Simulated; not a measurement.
Computed with an electronic-structure code, DFT PBE+D3(BJ), scalar-relativistic, plane waves, PAW. Settings: cutoff 420 eV, Γ-centred meshes spaced at most about 0.3 Å⁻¹, and about 0.25 Å⁻¹ or finer for metals (2π included), Gaussian smearing. No spin polarisation.

All energies are static (0 K, no zero-point motion).

Two relaxed structures of HgSe:

A. Space group P4/nmm (No. 129), tetragonal, a = 4.609 Å, c = 4.682 Å. Around Hg lie 4 Se at 2.78 Å and 4 Hg at 3.26 Å; Se has 4 Hg at 2.78 Å.

B. Space group F-43m (No. 216), cubic, a = 6.172 Å. Hg is surrounded by 4 Se at 2.67 Å; around Se lie 4 Hg at 2.67 Å.

Question: Which form is favoured at zero pressure, and by what margin per atom?

Answer: B is lower, by 165 meV/atom. A has the anti-litharge type, space group P4/nmm (No. 129), 24.9 Å³/atom and no gap on its mesh; B has the zinc blende type, space group F-43m (No. 216), 29.4 Å³/atom and no gap. Origin: A, invented; B, reached from a Materials Project cell.

These runs have no spin–orbit coupling, which can matter for Hg. Cells relaxed within their symmetry can be saddle points.
